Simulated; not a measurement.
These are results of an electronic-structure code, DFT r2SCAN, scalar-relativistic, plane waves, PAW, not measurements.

Structure of Ga2Pt:

```
CELL_PARAMETERS angstrom
0.00000 2.96669 2.96669
2.96669 0.00000 2.96669
2.96669 2.96669 0.00000
ATOMIC_POSITIONS crystal
Ga 0.25000 0.25000 0.25000
Ga 0.75000 0.75000 0.75000
Pt 0.00000 0.00000 0.00000
```

Settings: cutoff 500 eV, Γ-centred mesh 12×12×12 on the computed 3-atom cell, Gaussian smearing of 0.10 eV; no spin polarisation.

Levels along Γ–X–U | K–Γ–L–W–X, in eV from the Fermi level, sorted by energy at each point. Points in fractions of the primitive reciprocal vectors: Γ (0.000 0.000 0.000), X (0.500 0.000 0.500), U (0.625 0.250 0.625), K (0.375 0.375 0.750), L (0.500 0.500 0.500), W (0.500 0.250 0.750).
```csv
point,"k (1/Å, with 2π)",band 19,band 20,band 21,band 22,band 23,band 24,band 25
Γ,0.000,-3.54,-3.54,0.40,5.33,5.33,5.33,5.41
-,0.151,-3.60,-3.54,0.54,3.92,3.92,4.52,5.55
-,0.303,-3.75,-3.51,0.91,2.55,2.55,2.85,5.54
-,0.454,-4.00,-3.46,1.03,1.28,1.28,1.32,5.03
-,0.605,-4.36,-3.42,-0.67,0.14,0.14,1.66,4.72
-,0.756,-4.31,-3.37,-2.03,-0.84,-0.84,1.89,4.56
-,0.908,-3.92,-3.34,-2.83,-1.61,-1.61,2.02,4.49
X,1.059,-3.72,-3.33,-3.07,-1.95,-1.95,2.07,4.47
-,1.112,-3.71,-3.35,-3.12,-1.95,-1.92,2.11,4.51
-,1.166,-3.67,-3.40,-3.26,-1.95,-1.82,2.22,4.62
-,1.219,-3.61,-3.47,-3.46,-1.96,-1.67,2.37,4.81
-,1.273,-3.69,-3.55,-3.52,-1.98,-1.49,2.54,5.10
-,1.326,-3.81,-3.63,-3.41,-2.02,-1.27,2.70,5.47
-,1.380,-3.85,-3.71,-3.28,-2.08,-1.03,2.84,5.93
U,1.433,-3.90,-3.77,-3.13,-2.15,-0.77,2.97,6.45
K,1.433,-3.90,-3.77,-3.13,-2.15,-0.77,2.97,6.45
-,1.594,-4.09,-3.92,-2.54,-2.40,0.11,3.29,6.80
-,1.754,-3.96,-3.70,-2.54,-1.77,1.12,3.63,5.49
-,1.915,-3.92,-3.41,-1.79,-0.86,2.20,4.07,4.29
-,2.075,-3.81,-3.50,-0.25,0.08,3.32,3.34,4.66
-,2.236,-3.69,-3.55,0.67,1.58,3.07,4.37,5.38
-,2.396,-3.58,-3.55,0.55,3.54,3.94,5.11,5.43
Γ,2.557,-3.54,-3.54,0.40,5.33,5.33,5.33,5.41
-,2.688,-3.56,-3.56,0.50,3.78,4.62,4.62,5.99
-,2.819,-3.60,-3.60,0.59,2.40,3.85,3.85,5.88
-,2.950,-3.62,-3.62,-0.20,2.14,3.10,3.10,5.40
-,3.081,-3.61,-3.61,-1.46,2.40,2.40,2.55,4.97
-,3.212,-3.55,-3.55,-2.57,1.81,1.81,2.97,4.64
-,3.343,-3.46,-3.46,-3.32,1.41,1.41,3.25,4.44
L,3.474,-3.59,-3.42,-3.42,1.27,1.27,3.35,4.37
-,3.581,-3.63,-3.43,-3.41,0.88,1.16,3.33,4.68
-,3.688,-3.76,-3.44,-3.38,0.08,0.83,3.41,5.03
-,3.795,-4.00,-3.45,-3.33,-0.78,0.37,3.67,5.14
-,3.901,-4.20,-3.44,-3.25,-1.55,-0.13,4.07,5.17
-,4.008,-4.03,-3.43,-3.15,-2.19,-0.58,4.55,5.17
-,4.115,-3.81,-3.37,-3.04,-2.70,-0.90,4.97,5.17
W,4.222,-3.71,-3.24,-3.00,-3.00,-1.02,5.17,5.17
-,4.298,-3.71,-3.24,-3.17,-2.81,-1.05,4.45,5.94
-,4.374,-3.71,-3.33,-3.24,-2.62,-1.12,3.80,6.17
-,4.449,-3.71,-3.46,-3.24,-2.43,-1.25,3.23,5.58
-,4.525,-3.71,-3.57,-3.23,-2.24,-1.43,2.75,5.11
-,4.601,-3.65,-3.61,-3.22,-2.09,-1.64,2.38,4.76
-,4.676,-3.70,-3.38,-3.15,-1.99,-1.85,2.15,4.55
X,4.752,-3.72,-3.33,-3.07,-1.95,-1.95,2.07,4.47
```

Spin-orbit coupling is left out, which matters for the bands of heavy elements.

Cost: 1 run of about 1 core-minutes, on Arm Neoverse V2 (shared hosts).